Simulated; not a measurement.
Crystal: LaS.

```xyz
2
Lattice="0.0000 2.9270 2.9270 2.9270 0.0000 2.9270 2.9270 2.9270 0.0000" Properties=species:S:1:pos:R:3 pbc="T T T"
La    0.0000    0.0000    0.0000
S     2.9270    2.9270    2.9270
```

| Item | Value |
| --- | --- |
| Program | unnamed code |
| Task | relaxation of cell and atoms |
| Functional | revPBE |
| Dispersion | D3(BJ) |
| Potentials or basis | all-electron LAPW, scalar-relativistic |
| Basis error allowed | 0.001 eV/atom |
| k mesh | 8 × 8 × 8 |
| Occupations | fermi-dirac, width 0.05 eV |
| Spin | no spin polarisation |

At the start: volume 25.08 Å³/atom.

**Question.** How do energy, volume and symmetry change on relaxing?

**Answer.** Over 4 steps the energy falls by 5.9 meV/atom and the volume is 24.33 Å³/atom (-3.0 %); space group Fm-3m (No. 225, to 0.05 Å).

The path:
```tsv
step	energy change (eV)	largest force (eV/Å)	volume (Å³)
1	0.0000	0.0000	50.15
2	-0.0118	0.0000	48.75
3	-0.0119	0.0000	48.66
4	-0.0119	0.0000	48.66
```

Final structure:
```
CELL_PARAMETERS angstrom
0.00000 2.89763 2.89763
2.89763 0.00000 2.89763
2.89763 2.89763 0.00000
ATOMIC_POSITIONS crystal
La 0.00000 0.00000 0.00000
S 0.50000 0.50000 0.50000
```

The revPBE+D3(BJ) cell relaxation behind this (2 atoms in its input) took 10 s of wall time on 2 threads of Arm Neoverse V1, with a peak memory of 0.28 GiB. Command: `dft run input.yaml --threads 2 --pin off --max-ram 6144MiB --backend cpu --events-out ev --progress --plain --runs-dir out`. The host was shared, so the time is rough. The program was a development build.
